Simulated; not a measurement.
Runs of the program on EuGe2. Symmetry: P-3m1, No. 164, trigonal system. The conventional cell has a = 4.358 Å, b = 4.358 Å, c = 4.291 Å, α = 90.00°, β = 90.00°, γ = 120.00°. Around Eu (site symmetry -3m) lie 12 Ge at 3.26 to 3.35 Å. Ge (site symmetry 3m) is surrounded by 3 Ge at 2.52 Å. The cell comes from a database or a generator and needn't be the stable form of this composition.

```csv
level,U,hubbard projectors,double counting,gap on the mesh (eV),pressure (GPa),moment (μB),largest force (eV/Å)
r2SCAN,-,-,-,none,(a),6.88,-
r2SCAN+U,Eu f U = 5 eV,ortho-atomic (the default),fll (the default),none,1.9,7.03,0.04
r2SCAN+U,Eu f U = 6 eV,ortho-atomic (the default),fll (the default),none,2.1,(c),0.04
r2SCAN+U,Eu f U = 3 eV,ortho-atomic (the default),fll (the default),none,1.4,7.00,0.03
r2SCAN+U,Eu f U = 4 eV,ortho-atomic (the default),fll (the default),none,(b),7.02,0.03
```

Alike in all rows: task density of states; potentials or basis built-in PAW; spin collinear, ferromagnetic start; cell as given; k mesh 5 × 5 × 5; cutoff (eV) 500; smearing fermi-dirac 0.05 eV.

Question: Estimate the missing entries.

Answer: (a) 0.2; (b) 1.7; (c) 7.04.

Caveats: the magnetic or orbital state may not be the lowest; spin-orbit coupling is left out, which moves the levels of the heavy elements; the PAW data sets come from PBE, with cores solved anew for the run's functional, which leaves a small shift of forces and pressure; the density of states is complete only up to the lowest level of the last band computed; without U or exact exchange the f levels are misplaced, which can close gaps and shift moments and volumes (some runs).

A k mesh can miss the band edges, and the runs leave out spin-orbit coupling on Eu, Ge.

A gap of «none» marks a metal or a gap under the smearing width.

Not every run made on this cell is shown here.

Run times: 5 timed runs behind this (inputs of 3 atoms) took 17 to 26 s of wall time each (median 20 s), on 2 threads of Arm Neoverse V2 or Intel Xeon Platinum 8488C (Sapphire Rapids). Launch command: `dft run input.yaml --threads 2 --pin off --max-ram 5632MiB --backend cpu --events-out ev --progress --plain --runs-dir out`. The hosts were shared, and the program was a development build.
